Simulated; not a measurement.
## NbAs₂: how the k-point mesh moves the results

Level of theory: DFT r2SCAN, scalar-relativistic, plane waves, PAW.

```xyz
6
Lattice="4.6840 -1.6980 0.0000 4.6840 1.6980 0.0000 -3.8309 0.0000 6.7933" Properties=species:S:1:pos:R:3 pbc="T T T"
Nb    0.7217    0.0000    1.3349
Nb    4.8153    0.0000    5.4584
As    3.3872    0.0000    0.7364
As    2.1499    0.0000    6.0569
As    6.2483    0.0000    3.2064
As   -0.7112    0.0000    3.5868
```

The plane-wave cutoff is 500 eV. The occupation rule is Gaussian smearing, 0.1 eV and the spin treatment is unpolarised.

The atoms are held and the k-point mesh is swept. Energies are extrapolated to zero smearing and count from the reference run, 14×14×8. The cell isn't necessarily relaxed at this level. The meshes are Γ-centred. Pressure is positive in compression.

Times are rough; the reference took 8.6 min on 1 thread of Intel(R) Xeon(R) Processor @ 2.50GHz (Skylake/Cascade Lake) (shared host), peak memory 2.2 GiB.

(1) One run gave ΔE = 43.6 meV/atom and P = 0.51 GPa. Which k-point mesh did it use, of 1×1×1, 2×2×1, 4×4×2, 6×6×4, 8×8×4, 10×10×6, 12×12×6?

Answers

(1) 2×2×1. All runs:

| mesh | ΔE (meV/atom) | P (GPa) | largest change of a force component (eV/Å) | irreducible points | wall time (s) |
| --- | --- | --- | --- | --- | --- |
| 1×1×1 | 886 | 7.23 | 2.947 | 1 | 13 |
| 2×2×1 | 43.6 | 0.51 | 1.201 | 3 | 14 |
| 4×4×2 | 1.91 | 1.33 | 0.077 | 14 | 23 |
| 6×6×4 | -0.13 | 1.25 | 0.016 | 47 | 59 |
| 8×8×4 | 0.18 | 1.25 | 0.015 | 78 | 82 |
| 10×10×6 | 0.05 | 1.25 | 0.006 | 172 | 170 |
| 12×12×6 | -0.04 | 1.25 | 0.003 | 242 | 340 |
| 14×14×8 | 0.00 | 1.25 | 0.000 | 429 | 510 |